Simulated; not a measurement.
# CaS (Oldhamite) (Fm-3m): settings compared, part 2 of 2

Earlier steps stand in the parts before.

### Step 4. Single point, PBE, 21.60 Å³/atom (volume scaled by 0.94)

File input.yaml:

```yaml
crystal:
  lattice:
    - [0.0, 2.7849633071, 2.7849633071]
    - [2.7849633071, 0.0, 2.7849633071]
    - [2.7849633071, 2.7849633071, 0.0]
  atoms:
    - { symbol: Ca, position: [0.0, 0.0, 0.0] }
    - { symbol: S, position: [0.5, 0.5, 0.5] }
hamiltonian:
  xc: pbe
  pseudopotentials: { kind: paw }
kpoints:
  mp_grid: { grid: [8, 8, 8] }
scf:
  occupations: { method: fermi_dirac, width: 0.05 }
output:
  forces: true
  stress: true
  eigenvalues: true
```

Potentials or basis: built-in PAW.

Started as:

```
$ dft run input.yaml --threads 2 --pin off --max-ram 5632MiB --backend cpu --events-out ev --progress --plain --runs-dir out
```

Standard output:

```text
Warning: RAYON_NUM_THREADS=2 ignored (pool sized by the plan → 2); use --threads N
Engine: dft, x86_64-unknown-linux-gnu
Pseudopotentials: kind: paw
Pseudopotential: Ca, paw, valence charge 10, recommended cutoff 420 eV (normal), Ca.paw
Pseudopotential: S, paw, valence charge 6, recommended cutoff 420 eV (normal), S.paw
Functional definition: PBE
  parameter kappa = 0.804
  parameter beta = 0.06672455060314922
  exchange = pbe_x(kappa = kappa, mu = beta*pi^2/3)
  correlation = pbe_c(beta = beta)
Crystal: 2 atoms, lattice volume = 43.200 Å³
Basis set: ecut = 420 eV, 869 PW (Γ), exchange–correlation on 54×54×54 points (8 copies of the dense FFT grid, shifted against one another)
Bands: 12, of which v1, the nominal top of the filled ones, is band 8 counted from 1 (7 counted from 0)
Symmetry: 48 space group operations
Space group: Fm-3m (ITA 225), of the structure as read, at distance tolerance 3.5e-5 Å
k-points: 29 of 512
Non-local potential: Ca, projectors of the file, l = 0: 3, l = 1: 2, l = 2: 2
Non-local potential: S, projectors of the file, l = 0: 2, l = 1: 2, l = 2: 2
PAW form: soft (Blöchl's): semilocal exchange-correlation on the pseudo side does not see the compensation charge
PAW one-centre angular grid: Ca, 110 points (default); XC on 64 Gauss nodes
PAW one-centre angular grid: S, 110 points (default); XC on 64 Gauss nodes
Initial density: superposition of atomic densities (neutral atoms: chi_scale 0, normalization atom), corrected by the library's trained network
Initial wavefunctions: pseudopotential atomic-orbital guess
Functional: x = pbe(κ = 0.804, μ = 0.2195149727645171), c = pbe(β = 0.06672455060314922)
SCF iter   1: F=—  HF=-2723.212650 eV  |F-HF|=—  |Δ(HF+E_count)|=         —  Δρ=3.71e-4  dr2=2.38e-5  ethr=1.77e-3  ⟨swp⟩=7.1  Hψ=2454  notcnv=0
preconditioner: auto → none  [insulator: Δε(μ)=2.192 eV  Ē_g=16.455 eV  σ=0.050 eV  W_gap=1.00  n_scr=14 (ndim 8)  ℏωp=21.1 eV  f_vac=0.000  D(μ)=0.00/eV (n_scr^D=0)  ε∞_Penn≈2.7]
SCF iter   2: F=—  HF=-2723.212323 eV  |F-HF|=—  |Δ(HF+E_count)|=   3.27e-4  Δρ=3.48e-4  dr2=8.66e-5  ethr=1.49e-7  ⟨swp⟩=3.2  Hψ=937  notcnv=0
SCF iter   3: F=—  HF=-2723.212312 eV  |F-HF|=—  |Δ(HF+E_count)|=   1.11e-5  Δρ=1.21e-4  dr2=4.96e-6  ethr=1.49e-7  ⟨swp⟩=2.1  Hψ=556  notcnv=0
SCF iter   4: F=—  HF=-2723.212331 eV  |F-HF|=—  |Δ(HF+E_count)|=   1.86e-5  Δρ=5.86e-5  dr2=1.93e-6  ethr=3.10e-8  ⟨swp⟩=2.1  Hψ=568  notcnv=0
SCF iter   5: F=—  HF=-2723.212331 eV  |F-HF|=—  |Δ(HF+E_count)|=   4.25e-7  Δρ=2.40e-5  dr2=3.76e-7  ethr=1.21e-8  ⟨swp⟩=2.5  Hψ=512  notcnv=0
SCF iter   6: F=-2723.212331 eV  HF=-2723.212331 eV  |F-HF|=6.04e-8  |Δ(HF+E_count)|=   1.37e-8  Δρ=1.00e-5  dr2=7.24e-8  ethr=6.25e-10  ⟨swp⟩=3.1  Hψ=1209  notcnv=0
SCF 1 converged in 6 iterations: F = -2723.212331 eV  dr2 = 7.24e-8
SCF converged after 6 iterations
Free energy (F): -2723.212331 eV
Harris-Foulkes:  -2723.212331 eV  (|F-HF|=6.04e-8)
Internal energy: -2723.212331 eV  (E = F + TS)
E sigma→0 (E₀):  -2723.212331 eV
Fermi energy:    7.783992 eV
--- Per-component energies (eV) ---
  E_band       = -122.551078
  E_kinetic    = 388.699025
  E_local      = -794.661434  (includes V_loc(G=0)·N_el)
  E_nonlocal   = 91.912852
  E_hartree    = 261.478480
  E_xc         = -236.812719
  E_vxc        = -261.891957  (∫ρ·V_xc dr)
  E_paw        = -1458.790111  (= ΣΔE_a)
  E_vpaw       = -69.569180  (= ΣTr[D̂ρ^β])
  E_aug_tail   = -0.000005  (compensation charges beyond the density's cutoff)
  E_ewald      = -975.038420
  E_smearing   = -0.000000  (= −TS)
  E_closure    = -0.000000  (closes the sum)
  Σ components = -2723.212331   (vs F -2723.212331, Δ=0.00e0)
--- Forces (eV/Å), atoms counted from 1 ---
  atom   1  Ca    -0.00000000     0.00000000     0.00000000
  atom   2  S      0.00000000     0.00000000     0.00000000
  max |Σ_I F_I| component: 3.06e-30 eV/Å
--- Stress (GPa, compression-positive) ---
        5.021823       0.000000      -0.000000
       -0.000000       5.021823      -0.000000
        0.000000      -0.000000       5.021823
  P = ⅓ Tr σ = 5.0218 GPa (50.218 kbar)
--- Band table (eV; the first three rows and the last of 29) ---
  k-point 0: bands = ["-32.3012", "-13.2888", "-13.2888", "-13.2888", "-4.8640", "6.6840", "6.6840", "6.6840", "10.8263", "10.8263", "10.8263", "11.2721"]
  k-point 1: bands = ["-32.2989", "-13.3232", "-13.2912", "-13.2912", "-4.7373", "5.9836", "6.4266", "6.4266", "10.8709", "11.0755", "11.0755", "11.9303"]
  k-point 2: bands = ["-32.2932", "-13.4041", "-13.2971", "-13.2971", "-4.4152", "4.7364", "5.9293", "5.9293", "11.0195", "11.7073", "11.7073", "13.0564"]
  k-point 28: bands = ["-32.2800", "-13.4016", "-13.4016", "-13.3675", "-4.0196", "4.7795", "4.7795", "4.9989", "11.5729", "11.5729", "12.8796", "13.3921"]
```

Wall time 0.73 s (2 threads of Intel Xeon Platinum 8375C at 2.90GHz (Ice Lake), shared host); peak memory 0.35 GiB.

Results:

```yaml
Free_energy: -2723.2123 eV
Pressure: 5.0 GPa
Band_gap_on_the_k_mesh: 2.20 eV, indirect (least direct gap 3.05 eV)
```

### Step 5. Single point, PBE, 22.06 Å³/atom (volume scaled by 0.96)

Changes to input.yaml since step 4:

```diff
@@ -2,5 +2,5 @@
   lattice:
-    - [0.0, 2.7849633071, 2.7849633071]
-    - [2.7849633071, 0.0, 2.7849633071]
-    - [2.7849633071, 2.7849633071, 0.0]
+    - [0.0, 2.8045763709, 2.8045763709]
+    - [2.8045763709, 0.0, 2.8045763709]
+    - [2.8045763709, 2.8045763709, 0.0]
   atoms:
@@ -19 +19,5 @@
   eigenvalues: true
+  write_density: true
+  write_potential: true
+  elf: true
+  volumetric_format: npy
```

Started as:

```
$ dft run input.yaml --threads 2 --pin off --max-ram 5632MiB --backend cpu --events-out ev --progress --plain --runs-dir out
```

Wall time 0.84 s (2 threads of Intel Xeon Platinum 8375C at 2.90GHz (Ice Lake), shared host); peak memory 0.34 GiB.

Results (log left out):

```yaml
Free_energy: -2723.2366 eV
Pressure: 3.5 GPa
Band_gap_on_the_k_mesh: 2.25 eV, indirect (least direct gap 3.09 eV)
```

### Step 6. Single point, PBE, 22.52 Å³/atom (volume scaled by 0.98)

File input.yaml:

```yaml
crystal:
  lattice:
    - [0.0, 2.8239188882, 2.8239188882]
    - [2.8239188882, 0.0, 2.8239188882]
    - [2.8239188882, 2.8239188882, 0.0]
  atoms:
    - { symbol: Ca, position: [0.0, 0.0, 0.0] }
    - { symbol: S, position: [0.5, 0.5, 0.5] }
hamiltonian:
  xc: pbe
  pseudopotentials: { kind: paw }
kpoints:
  mp_grid: { grid: [8, 8, 8] }
scf:
  occupations: { method: fermi_dirac, width: 0.05 }
output:
  forces: true
  stress: true
  eigenvalues: true
```

Potentials or basis: built-in PAW.

Started as:

```
$ dft run input.yaml --threads 2 --pin off --max-ram 5632MiB --backend cpu --events-out ev --progress --plain --runs-dir out
```

It took 0.6 s on 2 threads of Intel Xeon Platinum 8375C at 2.90GHz (Ice Lake), shared host; peak memory 0.32 GiB.

The run converged. Its results:

```
Free energy            : -2723.2524 eV
Pressure               : 2.1 GPa
Band gap on the k mesh : 2.30 eV, indirect (least direct gap 3.13 eV)
```

### Step 7. Single point, PBE, 22.98 Å³/atom

Changes to input.yaml since step 6:

```diff
@@ -2,5 +2,5 @@
   lattice:
-    - [0.0, 2.8239188882, 2.8239188882]
-    - [2.8239188882, 0.0, 2.8239188882]
-    - [2.8239188882, 2.8239188882, 0.0]
+    - [0.0, 2.843, 2.843]
+    - [2.843, 0.0, 2.843]
+    - [2.843, 2.843, 0.0]
   atoms:
@@ -19 +19,5 @@
   eigenvalues: true
+  write_density: true
+  write_potential: true
+  elf: true
+  volumetric_format: npy
```

Started as:

```
$ dft run input.yaml --threads 2 --pin off --max-ram 5632MiB --backend cpu --events-out ev --progress --plain --runs-dir out
```

Run time: 0.86 s. Hardware: 2 threads of Intel Xeon Platinum 8375C at 2.90GHz (Ice Lake), shared host; peak memory 0.36 GiB.

Results (log left out):

- Free energy: -2723.2605 eV
- Pressure: 0.8 GPa
- Band gap on the k mesh: 2.35 eV, indirect (least direct gap 3.16 eV)

### Step 8. Single point, PBE, 23.44 Å³/atom (volume scaled by 1.02)

File input.yaml:

```yaml
crystal:
  lattice:
    - [0.0, 2.8618283633, 2.8618283633]
    - [2.8618283633, 0.0, 2.8618283633]
    - [2.8618283633, 2.8618283633, 0.0]
  atoms:
    - { symbol: Ca, position: [0.0, 0.0, 0.0] }
    - { symbol: S, position: [0.5, 0.5, 0.5] }
hamiltonian:
  xc: pbe
  pseudopotentials: { kind: paw }
kpoints:
  mp_grid: { grid: [8, 8, 8] }
scf:
  occupations: { method: fermi_dirac, width: 0.05 }
output:
  forces: true
  stress: true
  eigenvalues: true
```

Started as:

```
$ dft run input.yaml --threads 2 --pin off --max-ram 5632MiB --backend cpu --events-out ev --progress --plain --runs-dir out
```

It took 0.75 s on 2 threads of Intel Xeon Platinum 8375C at 2.90GHz (Ice Lake), shared host; peak memory 0.35 GiB.

The run converged. Its results:

```
Free energy            : -2723.2618 eV
Pressure               : -0.4 GPa
Band gap on the k mesh : 2.40 eV, indirect (least direct gap 3.19 eV)
```

### Step 9. Single point, PBE, 23.90 Å³/atom (volume scaled by 1.04)

Changes to input.yaml since step 8:

```diff
@@ -2,5 +2,5 @@
   lattice:
-    - [0.0, 2.8618283633, 2.8618283633]
-    - [2.8618283633, 0.0, 2.8618283633]
-    - [2.8618283633, 2.8618283633, 0.0]
+    - [0.0, 2.8804121851, 2.8804121851]
+    - [2.8804121851, 0.0, 2.8804121851]
+    - [2.8804121851, 2.8804121851, 0.0]
   atoms:
```

Potentials or basis: built-in PAW.

Started as:

```
$ dft run input.yaml --threads 2 --pin off --max-ram 5632MiB --backend cpu --events-out ev --progress --plain --runs-dir out
```

It took 0.7 s on 2 threads of Intel Xeon Platinum 8375C at 2.90GHz (Ice Lake), shared host; peak memory 0.35 GiB.

The run converged. Its results:

```
Free energy            : -2723.2567 eV
Pressure               : -1.4 GPa
Band gap on the k mesh : 2.44 eV, indirect (least direct gap 3.22 eV)
```

### Step 10. Single point, PBE, 24.36 Å³/atom (volume scaled by 1.06)

Changes to input.yaml since step 9:

```diff
@@ -2,5 +2,5 @@
   lattice:
-    - [0.0, 2.8804121851, 2.8804121851]
-    - [2.8804121851, 0.0, 2.8804121851]
-    - [2.8804121851, 2.8804121851, 0.0]
+    - [0.0, 2.8987592541, 2.8987592541]
+    - [2.8987592541, 0.0, 2.8987592541]
+    - [2.8987592541, 2.8987592541, 0.0]
   atoms:
```

Started as:

```
$ dft run input.yaml --threads 2 --pin off --max-ram 5632MiB --backend cpu --events-out ev --progress --plain --runs-dir out
```

Wall time 0.68 s (2 threads of Intel Xeon Platinum 8375C at 2.90GHz (Ice Lake), shared host); peak memory 0.33 GiB.

Results (log left out):

```yaml
Free_energy: -2723.2460 eV
Pressure: -2.3 GPa
Band_gap_on_the_k_mesh: 2.47 eV, indirect (least direct gap 3.24 eV)
```

### Step 11. Equation of state, PBE

Potentials or basis: built-in PAW.

No new run: the results of the series are fitted here.

What came out:

| Property | Result |
| --- | --- |
| Equilibrium volume | 23.29 Å³/atom |
| Bulk modulus | 57 GPa |
| Pressure derivative of the bulk modulus | 4.1 |

Energy against volume, from the lowest point:
```
volume (Å³/atom)  energy (meV/atom)
          21.600              24.71
          22.060              12.58
          22.519               4.68
          22.979               0.61
          23.439               0.00
          23.898               2.52
          24.358               7.86
```

PBE usually gives volumes a little too large and moduli too small. Zero-point motion and thermal expansion aren't in these numbers.

### Step 12. Summary

| task | level | points for each segment of the path | gap on the mesh (eV) | pressure (GPa) |
| --- | --- | --- | --- | --- |
| band structure | LDA | 14 | 2.14 | -3.8 |
| band structure | PBE | 14 | 2.35 | 0.8 |
| equation of state | PBE | - | - | - |

Alike in all rows: potentials or basis built-in PAW; no spin polarisation; cell as given; k mesh 8 × 8 × 8; cutoff (eV) 420; smearing fermi-dirac 0.05 eV.

Caveats: the PAW data sets come from PBE, with cores solved anew for the run's functional, which leaves a small shift of forces and pressure (some runs).

Total energies depend on the potentials used, so only differences within one code and one set of settings carry meaning.
